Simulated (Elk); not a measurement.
# Sn (I4/mmm) in Elk: notebook

The runs below take Sn through band structure, equation of state, with PBEsol, LDA.

All numbers are computed with Elk 11.2.3 (patched build); they aren't measurements. Logs are shortened: lines on timing, memory, paths and dates and some standing lists are left out, and cuts for length are marked.

### 1 Starting point

Symmetry: I4/mmm, No. 139, tetragonal system. Conventional cell: a = 4.058 Å, b = 4.058 Å, c = 3.322 Å, α = 90.00°, β = 90.00°, γ = 90.00°. Around Sn (site symmetry 4/mmm) lie 10 Sn at 3.32 Å.

This isn't the form of Sn at room conditions, which is tetragonal (white tin).

### 2 Band structure, PBEsol

File elk.in:

```
tasks
  0
  21

xctype
  22

rgkmax
  8.0

gmaxvr
  14.0

lmaxapw
  10

lmaxo
  10

nrmtscf
  1.5

nempty
  8

epspot
  1e-06

epsengy
  1e-05

maxscl
  120

stype
  3

swidth
  0.001837466

tforce
  .true.

plot1d
  9 80
  0.0 0.0 0.0
  0.0 0.0 0.5
  -0.5 0.5 0.5
  0.0 0.0 0.0
  0.4174590337 0.4174590337 -0.4174590337
  0.25 0.25 0.25
  0.0 0.5 0.0
  -0.4174590337 0.5825409663 0.4174590337
  -0.5 0.5 0.5

sppath
  './'

avec
  -3.83461224178 3.83461224178 3.13838153908
  3.83461224178 -3.83461224178 3.13838153908
  3.83461224178 3.83461224178 -3.13838153908

atoms
  1
  'Sn.in'
  1
  0.0000000000 0.0000000000 0.0000000000   0.000 0.000 0.000

ngridk
  10 10 10
```

File Sn.in:

```
 'Sn'                                       : spsymb
 'tin'                                      : spname
  -50.0000                                  : spzn
   216395.0922                              : spmass
  0.282843E-06    2.6000    49.2770    600    : rminsp, rmt, rmaxsp, nrmt
  17                                        : nstsp
   1   0   1   2.00000  T                   : nsp, lsp, ksp, occsp, spcore
   2   0   1   2.00000  T
   2   1   1   2.00000  T
   2   1   2   4.00000  T
   3   0   1   2.00000  T
   3   1   1   2.00000  T
   3   1   2   4.00000  T
   3   2   2   4.00000  T
   3   2   3   6.00000  T
   4   0   1   2.00000  T
   4   1   1   2.00000  F
   4   1   2   4.00000  F
   4   2   2   4.00000  F
   4   2   3   6.00000  F
   5   0   1   2.00000  F
   5   1   1   1.00000  F
   5   1   2   1.00000  F
   1                                        : apword
    0.1500   0  F                           : apwe0, apwdm, apwve
   0                                        : nlx
   5                                        : nlorb
   0   2                                    : lorbl, lorbord
    0.1500   0  F                           : lorbe0, lorbdm, lorbve
    0.1500   1  F
   1   2                                    : lorbl, lorbord
    0.1500   0  F                           : lorbe0, lorbdm, lorbve
    0.1500   1  F
   2   2                                    : lorbl, lorbord
    0.1500   0  F                           : lorbe0, lorbdm, lorbve
    0.1500   1  F
   1   2                                    : lorbl, lorbord
    0.1500   0  F                           : lorbe0, lorbdm, lorbve
   -3.1993   0  T
   2   2                                    : lorbl, lorbord
    0.1500   0  F                           : lorbe0, lorbdm, lorbve
   -0.9327   0  T
```

Potentials or basis: APW+lo.

Run with:

```console
> OMP_NUM_THREADS=2 elk
```

INFO.OUT:

```text
┌─────────────────────────┐
│ Elk code version 11.2.3 │
└─────────────────────────┘

All units are atomic (Hartree, Bohr, etc.)

┌─────────────────────────────────────────────────┐
│ Ground-state run starting from atomic densities │
└─────────────────────────────────────────────────┘

Lattice vectors :
  -3.834612242       3.834612242       3.138381539
   3.834612242      -3.834612242       3.138381539
   3.834612242       3.834612242      -3.138381539

Reciprocal lattice vectors :
 -0.9579939631E-17  0.8192725771       1.001023175
  0.8192725771     -0.9579939631E-17   1.001023175
  0.8192725771      0.8192725771      0.2956943890E-16

Unit cell volume      :    184.5902001
Brillouin zone volume :    1.343788637

Muffin-tin inner radius fraction :   0.1000000000E-01

Nuclei treated as point charges

Species : 1 (Sn)
 parameters loaded from : Sn.in
 name : tin
 nuclear charge    :   -50.00000000
 electronic charge :    50.00000000
 atomic mass :    216395.0922
 muffin-tin radius :    2.600000000
 number of radial points in muffin-tin :    897
 inner part over the whole radius :   0.9999503718E-02
 number on inner part of muffin-tin    :    646
 approximate nuclear radius :   0.8828114845E-04
 number of mesh points to nuclear radius :    336
 atomic positions (lattice), magnetic fields (Cartesian) :
  1 :   0.00000000  0.00000000  0.00000000    0.00000000  0.00000000  0.00000000

Total number of atoms per unit cell :    1
Total muffin-tin volume :    73.62217664
 ratio of muffin-tin to unit cell volume :   0.3988411985

Spin treatment :
 spin-unpolarised

Number of Bravais lattice symmetries :   16
Number of crystal symmetries         :   16
Crystal has inversion symmetry
Real symmetric eigensolver will be used

k-point grid :     10    10    10
k-point offset :    0.000000000       0.000000000       0.000000000
k-point set is reduced with full crystal symmetry group
Total number of k-points :      102

Muffin-tin radius times maximum |G+k| :    8.000000000
 using average radius
Maximum |G+k| for APW functions       :    3.076923077
Maximum (1/2)|G+k|²                   :    4.733727811
Maximum |G| for potential and density :    14.00000000
Constant for pseudocharge density :    9
 order of it for each species :   16
 order of it for pair densities of each species (exact exchange by exxq0 0: 20) :   13
Radial integration step length :    1

G-vector grid sizes :     28    28    28
Number of G-vectors :     8469

Maximum angular momentum used for
 APW functions            :   10
 outer part of muffin-tin :   10
 inner part of muffin-tin :    2

Total nuclear charge    :   -50.00000000
Total core charge       :    30.00000000
Total valence charge    :    20.00000000
Total excess charge     :    0.000000000
Total electronic charge :    50.00000000

Effective Wigner radius, rₛ :   0.9587749434

Number of empty states         :      8
Total number of valence states :     19
Total number of core states    :     30

Third-order local-orbitals added for an l without core states : T
Total number of local-orbitals :     17

Exchange-correlation functional :     22     0     0
 PBEsol, Phys. Rev. Lett. 100, 136406 (2008)
 gradient requirement :    1
 generalised gradient approximation (GGA)

Smearing type :    3
[... 16 lines left out ...]

Energies :
 Fermi                       :     0.13104655319276
 sum of occupied eigenvalues :     -3733.0942524537
 electron kinetic            :      6500.3219775861
 core electron kinetic       :      6264.1160787593
 Coulomb                     :     -12514.388626857
 Coulomb potential           :     -10017.428212800
 nuclear-nuclear             :     -633.06237376860
 electron-nuclear            :     -13758.100931056
 Madelung                    :     -7505.6745204567
 xc potential                :     -215.98801723968
 exchange                    :     -159.46434515323
 correlation                 :     -3.0503944013419
 electron entropic           :    -0.16536401148788E-03
 total energy                :     -6176.5815541892

[... 33 lines left out ...]
 Madelung                    :     -7505.7011247645
 xc potential                :     -215.96160707748
 exchange                    :     -159.46548999860
 correlation                 :     -3.0504062356802
 electron entropic           :    -0.16550803675191E-03
 total energy                :     -6176.6177254867

Density of states at Fermi energy :    15.01014597
 (states/Hartree/unit cell)

Estimated indirect band gap :   0.4460186651E-02
 from k-point 87 to k-point 45
Estimated direct band gap   :   0.2134564716E-01
 at k-point 96

Charges :
 core                        :    30.00000000
 valence                     :    20.00000000
 interstitial                :    1.980770558
 muffin-tins (core leakage)
  species : 1 (Sn)
   atom 1                    :    48.01922944     (  0.6750898699E-04)
 total in muffin-tins        :    48.01922944
 total calculated charge     :    49.99993212
 total charge                :    50.00000000
 error                       :   0.6788193625E-04

RMS change in Kohn-Sham potential (target) :   0.5243506977E-01 (  0.1000000000E-05)
Absolute change in total energy (target)   :   0.3617129744E-01 (  0.1000000000E-04)

[... 12 loops left out; their totals and residuals stand in TOTENERGY.OUT and RMSDVS.OUT ...]

┌──────────────────┐
│ Loop number : 15 │
└──────────────────┘

Energies :
 Fermi                       :     0.23718566230113
 sum of occupied eigenvalues :     -3728.9813234945
 electron kinetic            :      6501.5923513182
 core electron kinetic       :      6264.2853362758
 Coulomb                     :     -12515.367535327
 Coulomb potential           :     -10016.830889884
 nuclear-nuclear             :     -633.06237376860
 electron-nuclear            :     -13760.615639088
 Madelung                    :     -7506.9520903851
 xc potential                :     -213.74278492838
 exchange                    :     -159.52080543130
 correlation                 :     -3.0509283275844
 electron entropic           :    -0.17418613920426E-03
 total energy                :     -6176.3470919540

Density of states at Fermi energy :    15.85755124
 (states/Hartree/unit cell)

Estimated indirect band gap :   0.4949665694E-02
 from k-point 96 to k-point 45
Estimated direct band gap   :   0.2032566927E-01
 at k-point 91

Charges :
 core                        :    30.00000000
 valence                     :    20.00000000
 interstitial                :    1.953151909
 muffin-tins (core leakage)
  species : 1 (Sn)
   atom 1                    :    48.04684809     (  0.6539337879E-04)
 total in muffin-tins        :    48.04684809
 total calculated charge     :    49.99993425
 total charge                :    50.00000000
 error                       :   0.6574799899E-04

RMS change in Kohn-Sham potential (target) :   0.4752973081E-08 (  0.1000000000E-05)
Absolute change in total energy (target)   :   0.5615329428E-05 (  0.1000000000E-04)

Convergence targets achieved

┌──────────────────┐
│ Loop number : 16 │
└──────────────────┘

Energies :
 Fermi                       :     0.23718565795929
 sum of occupied eigenvalues :     -3728.9813236861
 electron kinetic            :      6501.5923511404
 core electron kinetic       :      6264.2853361360
 Coulomb                     :     -12515.367535308
 Coulomb potential           :     -10016.830889880
 nuclear-nuclear             :     -633.06237376860
 electron-nuclear            :     -13760.615639067
 Madelung                    :     -7506.9520903684
 xc potential                :     -213.74278494700
 exchange                    :     -159.52080543086
 correlation                 :     -3.0509283276174
 electron entropic           :    -0.17418613898789E-03
 total energy                :     -6176.3470921124

Density of states at Fermi energy :    15.85755122
 (states/Hartree/unit cell)

Estimated indirect band gap :   0.4949665414E-02
 from k-point 96 to k-point 45
Estimated direct band gap   :   0.2032566901E-01
 at k-point 91

Charges :
 core                        :    30.00000000
 valence                     :    20.00000000
 interstitial                :    1.953151911
 muffin-tins (core leakage)
  species : 1 (Sn)
   atom 1                    :    48.04684809     (  0.6539337912E-04)
 total in muffin-tins        :    48.04684809
 total calculated charge     :    49.99993425
 total charge                :    50.00000000
 error                       :   0.6574799936E-04

┌──────────────────────────────┐
│ Self-consistent loop stopped │
└──────────────────────────────┘

Wrote STATE.OUT

Warning : forces can be off the total's slope at a low rgkmax or by a GGA

Forces :
 species :    1 (Sn)
  atom :    1
   Hellmann-Feynman          :     0.00000000    0.00000000   -0.00000000
   IBS                       :     0.00000000    0.00000000    0.00000000
   total force               :     0.00000000    0.00000000    0.00000000
   total magnitude           :     0.00000000
```

It took 21 s on 2 threads of Arm Neoverse V2, shared host; peak memory 0.1 GiB.

What came out:

| Property | Result |
| --- | --- |
| Free energy | -168066.9663 eV |
| Band gap along the path | none (metal or under the smearing width) |
| Density of states at the Fermi level | 0.58 states/eV per cell |

Levels at the corners of the path, in eV from the Fermi level:
```tsv
point	band 8	band 9	band 10	band 11	band 12	band 13
Γ	-21.23	-11.00	6.82	6.82	9.36	10.30
X	-21.19	-7.24	-4.64	5.83	7.81	10.42
M	-21.17	-3.38	-1.52	-1.52	2.56	3.09
Γ	-21.23	-11.00	6.82	6.82	9.36	10.30
Z	-21.19	-3.35	-1.09	-1.09	0.04	3.41
P	-21.22	-4.85	-2.11	-0.85	-0.85	15.60
N	-21.18	-5.73	-4.12	3.12	4.38	7.22
Z1	-21.19	-3.35	-1.09	-1.09	0.04	3.41
M	-21.17	-3.38	-1.52	-1.52	2.56	3.09
```

Caveat: spin-orbit coupling is left out, which moves the levels of the heavy elements.

### 3 Band structure, LDA

elk.in: that of step 2 with these lines changed.

```diff
@@ -5,3 +5,3 @@
 xctype
-  22
+  3
```

Sn.in is that of step 2.

Potentials or basis: APW+lo.

Run with:

```console
> OMP_NUM_THREADS=2 elk
```

It took 21 s on 2 threads of Arm Neoverse V2, shared host; peak memory 0.1 GiB.

The run converged. Its results:

| Item | Value |
| --- | --- |
| Free energy | -167996.7653 eV |
| Band gap along the path | none (metal or under the smearing width) |
| Density of states at the Fermi level | 0.61 states/eV per cell |

Levels at the corners of the path, in eV from the Fermi level:
```
point  band 7  band 8  band 9  band 10  band 11  band 12  band 13  band 14
    Γ  -21.30  -21.19  -11.02     6.73     6.73     9.21    10.39    11.52
    X  -21.23  -21.15   -7.31    -4.59     5.75     7.72    10.49    11.07
    M  -21.16  -21.13   -3.52    -1.51    -1.51     2.54     3.23     6.25
    Γ  -21.30  -21.19  -11.02     6.73     6.73     9.21    10.39    11.52
    Z  -21.19  -21.15   -3.50    -1.08    -1.08     0.07     3.55     9.69
    P  -21.22  -21.18   -4.97    -2.08    -0.81    -0.81    15.56    15.56
    N  -21.16  -21.14   -5.82    -4.08     3.07     4.35     7.30     7.54
   Z1  -21.19  -21.15   -3.50    -1.08    -1.08     0.07     3.55     9.69
    M  -21.16  -21.13   -3.52    -1.51    -1.51     2.54     3.23     6.25
```

Caveat: spin-orbit coupling is left out, which moves the levels of the heavy elements.

### 4 Equation of state, PBEsol, 25.71 Å³/atom (volume scaled by 0.94)

File elk.in:

```
tasks
  0

xctype
  22

rgkmax
  10.0

gmaxvr
  20.0

lmaxapw
  10

lmaxo
  10

nrmtscf
  1.5

nxlo
  2

lorbcnd
  .true.

nempty
  8

epspot
  1e-06

epsengy
  1e-05

maxscl
  120

stype
  3

swidth
  0.001837466

tforce
  .true.

sppath
  './'

avec
  -3.75633288442 3.75633288442 3.07431495949
  3.75633288442 -3.75633288442 3.07431495949
  3.75633288442 3.75633288442 -3.07431495949

atoms
  1
  'Sn.in'
  1
  0.0000000000 0.0000000000 0.0000000000   0.000 0.000 0.000

ngridk
  10 10 10
```

Sn.in is that of step 3.

Potentials or basis: APW+lo converged.

Run with:

```console
> OMP_NUM_THREADS=2 elk
```

Run time: 33 s. Hardware: 2 threads of Arm Neoverse V2, shared host; peak memory 0.14 GiB.

Results (log left out):

* Free energy: -168067.0413 eV
* Band gap on the k mesh: none (metal or under the smearing width)
* Density of states at the Fermi level: 0.45 states/eV per cell

### 5 Equation of state, PBEsol, 26.26 Å³/atom (volume scaled by 0.96)

elk.in: that of step 4 with these lines changed.

```diff
@@ -52,5 +52,5 @@
 avec
-  -3.75633288442 3.75633288442 3.07431495949
-  3.75633288442 -3.75633288442 3.07431495949
-  3.75633288442 3.75633288442 -3.07431495949
+  -3.78278680441 3.78278680441 3.09596577828
+  3.78278680441 -3.78278680441 3.09596577828
+  3.78278680441 3.78278680441 -3.09596577828
```

Sn.in is that of step 4.

Run with:

```console
> OMP_NUM_THREADS=2 elk
```

Run time: 33 s. Hardware: 2 threads of Arm Neoverse V2, shared host; peak memory 0.14 GiB.

It converged, with:

```yaml
Free_energy: -168067.0437 eV
Band_gap_on_the_k_mesh: none (metal or under the smearing width)
Density_of_states_at_the_Fermi_level: 0.49 states/eV per cell
```

### 6 Equation of state, PBEsol, 26.81 Å³/atom (volume scaled by 0.98)

elk.in: that of step 5 with these lines changed.

```diff
@@ -52,5 +52,5 @@
 avec
-  -3.78278680441 3.78278680441 3.09596577828
-  3.78278680441 -3.78278680441 3.09596577828
-  3.78278680441 3.78278680441 -3.09596577828
+  -3.80887581376 3.80887581376 3.11731794116
+  3.80887581376 -3.80887581376 3.11731794116
+  3.80887581376 3.80887581376 -3.11731794116
```

Sn.in is that of step 5.

Potentials or basis: APW+lo converged.

Run with:

```console
> OMP_NUM_THREADS=2 elk
```

Wall time 33 s (2 threads of Arm Neoverse V2, shared host); peak memory 0.14 GiB.

Results (log left out):

```
Free energy                          : -168067.0422 eV
Band gap on the k mesh               : none (metal or under the smearing width)
Density of states at the Fermi level : 0.54 states/eV per cell
```

### 7 Equation of state, PBEsol, 27.35 Å³/atom

elk.in: that of step 6 with these lines changed.

```diff
@@ -52,5 +52,5 @@
 avec
-  -3.80887581376 3.80887581376 3.11731794116
-  3.80887581376 -3.80887581376 3.11731794116
-  3.80887581376 3.80887581376 -3.11731794116
+  -3.83461224178 3.83461224178 3.13838153908
+  3.83461224178 -3.83461224178 3.13838153908
+  3.83461224178 3.83461224178 -3.13838153908
```

Sn.in is that of step 6.

Run with:

```console
> OMP_NUM_THREADS=2 elk
```

It took 35 s on 2 threads of Arm Neoverse V2, shared host; peak memory 0.14 GiB.

Results (log left out):

```
Free energy                          : -168067.0372 eV
Band gap on the k mesh               : none (metal or under the smearing width)
Density of states at the Fermi level : 0.58 states/eV per cell
```

### 8 Equation of state, PBEsol, 27.90 Å³/atom (volume scaled by 1.02)

elk.in: that of step 7 with these lines changed.

```diff
@@ -52,5 +52,5 @@
 avec
-  -3.83461224178 3.83461224178 3.13838153908
-  3.83461224178 -3.83461224178 3.13838153908
-  3.83461224178 3.83461224178 -3.13838153908
+  -3.86000776491 3.86000776491 3.15916612858
+  3.86000776491 -3.86000776491 3.15916612858
+  3.86000776491 3.86000776491 -3.15916612858
```

Sn.in is that of step 7.

Run with:

```console
> OMP_NUM_THREADS=2 elk
```

It took 36 s on 2 threads of Arm Neoverse V2, shared host; peak memory 0.15 GiB.

Results (log left out):

```yaml
Free_energy: -168067.0291 eV
Band_gap_on_the_k_mesh: none (metal or under the smearing width)
Density_of_states_at_the_Fermi_level: 0.61 states/eV per cell
```

### 9 Equation of state, PBEsol, 28.45 Å³/atom (volume scaled by 1.04)

elk.in: that of step 8 with these lines changed.

```diff
@@ -52,5 +52,5 @@
 avec
-  -3.86000776491 3.86000776491 3.15916612858
-  3.86000776491 -3.86000776491 3.15916612858
-  3.86000776491 3.86000776491 -3.15916612858
+  -3.88507345279 3.88507345279 3.17968076919
+  3.88507345279 -3.88507345279 3.17968076919
+  3.88507345279 3.88507345279 -3.17968076919
```

Sn.in is that of step 8.

Potentials or basis: APW+lo converged.

Run with:

```console
> OMP_NUM_THREADS=2 elk
```

Wall time 36 s (2 threads of Arm Neoverse V2, shared host); peak memory 0.15 GiB.

The run converged. Its results:

| Quantity | Value |
| --- | --- |
| Free energy | -168067.0183 eV |
| Band gap on the k mesh | none (metal or under the smearing width) |
| Density of states at the Fermi level | 0.64 states/eV per cell |

### 10 Equation of state, PBEsol, 28.99 Å³/atom (volume scaled by 1.06)

elk.in: that of step 9 with these lines changed.

```diff
@@ -52,5 +52,5 @@
 avec
-  -3.88507345279 3.88507345279 3.17968076919
-  3.88507345279 -3.88507345279 3.17968076919
-  3.88507345279 3.88507345279 -3.17968076919
+  -3.90981981078 3.90981981078 3.19993405897
+  3.90981981078 -3.90981981078 3.19993405897
+  3.90981981078 3.90981981078 -3.19993405897
```

Sn.in is that of step 9.

Run with:

```console
> OMP_NUM_THREADS=2 elk
```

It took 37 s on 2 threads of Arm Neoverse V2, shared host; peak memory 0.15 GiB.

Results (log left out):

| Quantity | Value |
| --- | --- |
| Free energy | -168067.0051 eV |
| Band gap on the k mesh | none (metal or under the smearing width) |
| Density of states at the Fermi level | 0.67 states/eV per cell |

### 11 Equation of state, PBEsol

No new run: the results of the series are fitted here.

Results:

```
Equilibrium volume                        : 26.31 Å³/atom
Bulk modulus at fixed shape and positions : 55 GPa
Pressure derivative of the bulk modulus   : 5.1
```

Energy against volume, from the lowest point:
| volume (Å³/atom) | energy (meV/atom) |
| --- | --- |
| 25.712 | 2.46 |
| 26.259 | 0.00 |
| 26.806 | 1.54 |
| 27.353 | 6.52 |
| 27.901 | 14.62 |
| 28.448 | 25.38 |
| 28.995 | 38.56 |

Caveat: the cell was scaled at fixed shape and fractional positions, which overstates the stiffness of a crystal with free parameters, most of all of layers and chains.

### 12 The reference run

An earlier run on the cell as given: functional PBEsol; potentials or basis APW+lo converged; rgkmax 10; k mesh 10 × 10 × 10; occupations fermi-dirac, width 0.05 eV; no spin polarisation.

- Band gap on the k mesh: none (metal or under the smearing width)
- Density of states at the Fermi level: 0.58 states/eV per cell
